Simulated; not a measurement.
A run on Ti₃AlN that went wrong

The input below was meant for crystalline Ti₃AlN, with PBE, plane waves and PAW.

```yaml
crystal:
  lattice:
    - [7.7800217823, 0.0, 0.0]
    - [0.0, 7.7800217823, 0.0]
    - [0.0, 0.0, 7.7800217823]
  atoms:
    - { symbol: Ti, position: [0.5, 0.0, 0.5] }
    - { symbol: Ti, position: [0.5, 0.5, 0.0] }
    - { symbol: Ti, position: [0.0, 0.5, 0.5] }
    - { symbol: Al, position: [0.0, 0.0, 0.0] }
    - { symbol: "N", position: [0.5, 0.5, 0.5] }
basis:
  ecutwfc: 420
kpoints:
  mp_grid: { grid: [4, 4, 4] }
hamiltonian:
  xc: pbe
scf:
  occupations: { method: gaussian, width: 0.1 }
  max_iter: 80
output:
  forces: true
  stress: true
  eigenvalues: true
```

Command:

```bash
dft run input.yaml --threads 1 --pin off --max-ram 2560MiB --backend cpu --events-out ev --progress --plain --runs-dir out
```

From the log (HF is the Harris–Foulkes energy, dr2 the density residual in eV):

```text
band count auto-derived: 35, from the close of a first SCF at 27 (N_el = 44.0; filled up to band 22; 27 by the electrons, moments and atoms)
Pseudopotential: Ti, paw, valence charge 12, recommended cutoff 420 eV (normal)
Pseudopotential: Al, paw, valence charge 3, recommended cutoff 420 eV (normal)
Pseudopotential: N, paw, valence charge 5, recommended cutoff 420 eV (normal)
Crystal: 5 atoms, lattice volume = 470.915 Å³
Basis set: ecut = 420 eV, 9171 PW (Γ), exchange–correlation on 108×108×108 points (8 copies of the dense FFT grid, shifted against one another)
Bands: 27, of which v1, the nominal top of the filled ones, is band 22 counted from 1 (21 counted from 0)
Symmetry: 48 space group operations
Space group: Pm-3m (ITA 221), of the structure as read, at distance tolerance 7.8e-5 Å
k-points: 10 of 64
Initial density: superposition of atomic densities, corrected by the library's trained network
SCF iter   1: HF=-8394.979891 eV  Δρ=1.69e-2  dr2=1.68e0
SCF iter   2: HF=-8395.431785 eV  Δρ=4.48e-2  dr2=8.56e0  recentre
SCF iter   3: HF=-8394.990301 eV  Δρ=1.67e-2  dr2=1.15e0
SCF iter   4: HF=-8394.888514 eV  Δρ=5.94e-3  dr2=2.21e-1
   ...
SCF iter  33: HF=-8394.947602 eV  Δρ=3.10e-5  dr2=5.34e-6
SCF iter  34: HF=-8394.947602 eV  Δρ=7.39e-6  dr2=1.95e-7
SCF iter  35: F=-8394.947602 eV  HF=-8394.947602 eV  Δρ=2.75e-6  dr2=4.16e-8
SCF 1, on 27 bands, converged in 35 iterations: F = -8394.947602 eV; the run's SCF on all bands comes behind
The result of the SCF on 27 bands, without a stress, told ahead of the SCF on all bands, whose result is the run's:
SCF converged after 35 iterations
the SCF continued from solved bands 1 time: it had met the step criteria, and a check or a search after that, or one behind its result, did not accept the state (scf_continued_from_solved_bands); the iterations above count all of it, but for earlier runs of one resumed from a density
Free energy (F): -8394.947602 eV
E sigma→0 (E₀):  -8394.838156 eV
Entropy (-TS):   -0.218892 eV (-43.778 meV/atom)
Fermi energy:    -0.840762 eV
--- Forces (eV/Å), atoms counted from 1 ---
  atom   1  Ti    -0.00000000    -0.00000000     0.00000000
  atom   2  Ti     0.00000000    -0.00000000     0.00000000
  atom   3  Ti     0.00000000    -0.00000000    -0.00000000
  atom   4  Al    -0.00000000     0.00000000     0.00000000
  atom   5  N      0.00000000     0.00000000     0.00000000
```

Task: The run converged, but its numbers aren't those of the intended crystal and state. Why?

Result: The fault is lattice vectors in bohr read as angstrom. Every length is 1.89 times too long, so the atoms are nearly free. The cure is the vectors in angstrom.

Mended input, as a difference (which also takes the mesh and iteration limit of the reference run):

```diff
 crystal:
   lattice:
-    - [7.7800217823, 0.0, 0.0]
-    - [0.0, 7.7800217823, 0.0]
-    - [0.0, 0.0, 7.7800217823]
+    - [4.1170085867, 0.0, 0.0]
+    - [0.0, 4.1170085867, 0.0]
+    - [0.0, 0.0, 4.1170085867]
 kpoints:
-  mp_grid: { grid: [4, 4, 4] }
+  mp_grid: { grid: [10, 10, 10] }
 scf:
-  max_iter: 80
```

Result of the mended run: a pressure of 1.16 GPa, no gap. The faulty run's energy lay 6.08 eV per atom higher.

The mended run took 11 s on 1 thread of Intel(R) Xeon(R) Platinum 8488C (Sapphire Rapids), on a shared host, peak memory 0.43 GiB.